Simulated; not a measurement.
# Fitting the PBEsol energy curve of CaPb3

```yaml
crystal:
  lattice:
    - [4.89100, 0.00000, 0.00000]
    - [0.00000, 4.89100, 0.00000]
    - [0.00000, 0.00000, 4.89100]
  atoms:
    - { symbol: Pb, position: [0.50000, 0.50000, 0.00000] }
    - { symbol: Pb, position: [0.50000, 0.00000, 0.50000] }
    - { symbol: Pb, position: [0.00000, 0.50000, 0.50000] }
    - { symbol: Ca, position: [0.00000, 0.00000, 0.00000] }
```

The cell was scaled at fixed shape and fractions and run with an electronic-structure code, all-electron LAPW, scalar-relativistic; PBEsol, k mesh 6 × 6 × 6 on the cell of 4 atoms, fermi-dirac occupations of 0.05 eV, no spin polarisation, no spin-orbit coupling. Energies are those that the program minimises, any entropy of the smearing included. For a metal such a mesh isn't converged to the digits shown.

```tsv
V (Å³/atom)	energy over the lowest row (meV/atom)
27.4955	7.742
28.0805	1.990
28.6655	0.000
29.2505	1.346
29.8355	?
30.4205	12.584
31.0055	21.861
```

Task: Fit the third-order Birch-Murnaghan form, give V0, B0 and B′, and predict the energy left open.

Result: With y = (V0/V)^(2/3), E = E0 + (9 V0 B0/16) [(y - 1)³ B′ + (y - 1)² (6 - 4y)]. Least squares through the rows shown give V0 = 28.7111 Å³/atom, E0 = -0.010 meV, B0 = 44.37 GPa (1 eV/Å³ = 160.218 GPa) and B′ = 4.83, with a largest miss of 0.005 meV. At V = 29.8355 the form with these constants gives 5.649 meV; the run gave 5.651 meV an atom.

Time and hardware: the PBEsol equation of state behind this (4 atoms in its input) took 92 s on 2 threads of Arm Neoverse V2. The host was shared with other jobs. The program was a development build.
